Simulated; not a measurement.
Input deck for the program, then the block of the output on the nuclei.

The start is a structure deposited in the COD.

```yaml
crystal:
  lattice:
    - [6.07, 0.0, 0.0]
    - [0.0, 2.97, 3.07]
    - [0.0, -2.97, 3.07]
  atoms:
    - { symbol: S, position: [0.0, 0.0, 0.0] }
    - { symbol: S, position: [0.5, 0.5, 0.5] }
    - { symbol: O, position: [0.14, 0.268, 0.968] }
    - { symbol: O, position: [0.86, 0.968, 0.268] }
    - { symbol: O, position: [0.36, 0.768, 0.468] }
    - { symbol: O, position: [0.64, 0.468, 0.768] }
kpoints:
  mp_grid: { grid: [6, 8, 8] }
scf:
  occupations: { method: fermi_dirac, width: 0.01 }
hamiltonian:
  xc: pbe
  pseudopotentials: { kind: paw }
output:
  forces: true
  stress: true
  populations: true
  efg:
    quadrupole_moments_barn: { S: -0.0694, O: -0.02558 }
    contact_densities: true
relax:
  f_tol: 0.02
  max_steps: 60
```

```sh
dft run input.yaml --threads 1 --pin off --max-ram 3072MiB --backend cpu --events-out ev --progress --plain --runs-dir out
```

The run relaxes the ions first, and the block belongs to the relaxed positions.

Of the output, the block on the nuclei alone is shown; the set-up, the SCF iterations, energies, forces and stress are cut.

```
--- PAW observables at the nuclei: V_zz in 10²¹ V/m², potentials from the cell's mean, atoms counted from 1 ---
  atom   1  S  V_zz =   -15.628650   η = 0.6224   by run symmetry: allowed   C_q = +26.2262 MHz
            electrostatic potential = -1623.336455 V   contact ρ = 19775.931227 e/Å³
  atom   2  S  V_zz =   -15.628650   η = 0.6224   by run symmetry: allowed   C_q = +26.2262 MHz
            electrostatic potential = -1623.336455 V   contact ρ = 19775.931227 e/Å³
  atom   3  O  V_zz =   -10.925440   η = 0.0643   by run symmetry: allowed   C_q = +6.7576 MHz
            electrostatic potential = -615.566367 V   contact ρ = 2161.057282 e/Å³
  atom   4  O  V_zz =   -10.925440   η = 0.0643   by run symmetry: allowed   C_q = +6.7576 MHz
            electrostatic potential = -615.566367 V   contact ρ = 2161.057282 e/Å³
  atom   5  O  V_zz =   -10.925440   η = 0.0643   by run symmetry: allowed   C_q = +6.7576 MHz
            electrostatic potential = -615.566367 V   contact ρ = 2161.057282 e/Å³
  atom   6  O  V_zz =   -10.925440   η = 0.0643   by run symmetry: allowed   C_q = +6.7576 MHz
            electrostatic potential = -615.566367 V   contact ρ = 2161.057282 e/Å³
```

The relaxation (7 steps) took 2.2 min of wall time (2.2 min of CPU time) and 0.47 GiB at its peak, on 1 thread of Arm Neoverse V1 (aarch64; 8 cores open to the job, memory cap 3.0 GiB, no GPU), a shared host with a load of 0.7 a core.
